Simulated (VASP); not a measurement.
Write the native input for VASP 6.6.1 that does the following.

```yaml
Task: band structure
Functional: PBE
Potentials_or_basis: VASP PAW PBE potentials, release 64 (Al, Mg, C)
Cutoff: 520 eV
k_mesh: 7 × 7 × 4
Occupations: fermi-dirac, width 0.05 eV
Spin: no spin polarisation
Further_INCAR_settings: ALGO = Fast; EDIFF = 1e-07; NBANDS = 16
```

The structure of MgAl2C2 lies in POSCAR:

```
MgAl2C2
1.0
    3.3770000000      0.0000000000      0.0000000000
   -1.6885000000      2.9245677886      0.0000000000
    0.0000000000      0.0000000000      5.8170000000
Al Mg C
2 1 2
Direct
    0.6666666667      0.3333333333      0.6227000000
    0.3333333333      0.6666666667      0.3773000000
    0.0000000000      0.0000000000      0.0000000000
    0.6666666667      0.3333333333      0.2654000000
    0.3333333333      0.6666666667      0.7346000000
```

These files were run (other wordings do the same):

INCAR

```
PREC = Accurate
ENCUT = 520
EDIFF = 1E-7
ISMEAR = -1
SIGMA = 0.05
LREAL = F
LASPH = T
NELM = 60
ALGO = Fast
ISIF = 2
LWAVE = F
LCHARG = F
GGA = PE
NBANDS = 16
```

KPOINTS

```
Automatic mesh
0
Gamma
  7 7 4
```

KPOINTS_OPT

```
path GMKGALHA,LM,KH
10
line-mode
reciprocal
 0.0000000000  0.0000000000  0.0000000000  G
 0.5000000000  0.0000000000  0.0000000000  M

 0.5000000000  0.0000000000  0.0000000000  M
 0.3333333333  0.3333333333  0.0000000000  K

 0.3333333333  0.3333333333  0.0000000000  K
 0.0000000000  0.0000000000  0.0000000000  G

 0.0000000000  0.0000000000  0.0000000000  G
 0.0000000000  0.0000000000  0.5000000000  A

 0.0000000000  0.0000000000  0.5000000000  A
 0.5000000000  0.0000000000  0.5000000000  L

 0.5000000000  0.0000000000  0.5000000000  L
 0.3333333333  0.3333333333  0.5000000000  H

 0.3333333333  0.3333333333  0.5000000000  H
 0.0000000000  0.0000000000  0.5000000000  A

 0.5000000000  0.0000000000  0.5000000000  L
 0.5000000000  0.0000000000  0.0000000000  M

 0.3333333333  0.3333333333  0.0000000000  K
 0.3333333333  0.3333333333  0.5000000000  H
```

Potentials or basis: VASP PAW PBE potentials, release 64 (Al, Mg, C).

Launch:

```console
$ cat potpaw_PBE.64/Al/POTCAR potpaw_PBE.64/Mg/POTCAR potpaw_PBE.64/C/POTCAR > POTCAR
$ mpirun -np 1 vasp_std > vasp.out
```

It gave:

```
Pressure                : 2.9 GPa
Largest force           : 3.075 eV/Å
Band gap on the k mesh  : 1.65 eV, indirect (least direct gap 2.56 eV)
Band gap along the path : 1.60 eV, indirect (least direct gap 2.60 eV)
```

Caveat: forces of over 1 eV/Å show positions far from the minimum, so gaps and moduli don't describe the material at rest.

It took 54 s on 1 thread of Intel(R) Xeon(R) Platinum 8488C (Sapphire Rapids), on a shared host, peak memory 0.21 GiB.
